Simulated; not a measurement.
Wanted: the native input for a run.

```yaml
Task: relaxation of cell and atoms
Functional: PBE
Dispersion: D3(BJ)
Potentials_or_basis: built-in PAW
Cutoff: "420 eV (not typed: the program's choice for these potentials)"
k_mesh: 7 × 7 × 7
Occupations: fermi-dirac, width 0.05 eV
Spin: no spin polarisation
```

In2Pt (Damiaoite):

```xyz
3
Lattice="0.0000 3.1820 3.1820 3.1820 0.0000 3.1820 3.1820 3.1820 0.0000" Properties=species:S:1:pos:R:3 pbc="T T T"
Pt    0.0000    0.0000    0.0000
In    4.7730    4.7730    4.7730
In    1.5910    1.5910    1.5910
```

The input as run:

input.yaml

```yaml
crystal:
  lattice:
    - [0.0, 3.182, 3.182]
    - [3.182, 0.0, 3.182]
    - [3.182, 3.182, 0.0]
  atoms:
    - { symbol: Pt, position: [0.0, 0.0, 0.0] }
    - { symbol: In, position: [0.75, 0.75, 0.75] }
    - { symbol: In, position: [0.25, 0.25, 0.25] }
hamiltonian:
  xc: pbe
  pseudopotentials: { kind: paw }
  dispersion: d3bj
kpoints:
  mp_grid: { grid: [7, 7, 7] }
scf:
  occupations: { method: fermi_dirac, width: 0.05 }
output:
  forces: true
  stress: true
  eigenvalues: true
relax:
  f_tol: 0.01
  max_steps: 40
  cell: { stress_tol: 0.05 }
```

Potentials or basis: built-in PAW.

The run is started by

```console
$ dft run input.yaml --threads 2 --pin off --max-ram 5632MiB --backend cpu --events-out ev --progress --plain --runs-dir out
```

It gave:

The relaxed volume is 21.87 Å³/atom, the relaxed cell is a = 4.527 Å, b = 4.527 Å, c = 4.527 Å, α = 60.00°, β = 60.00°, γ = 60.00° and the space group after relaxing (to 0.05 Å) is Fm-3m (No. 225). The energy gained by relaxing is 2.3 meV/atom and the ionic steps are 4. The pressure after relaxing is 0.0 GPa and the band gap on the k mesh is none (metal or under the smearing width).

Caveat: the plane-wave basis is chosen anew once the cell has moved, so the energies of steps on either side of that aren't comparable; pairwise dispersion overbinds metals, which lowers pressure and volume.

Run time: 5 s on 2 threads of Arm Neoverse V2, on a shared host, peak memory 0.36 GiB.
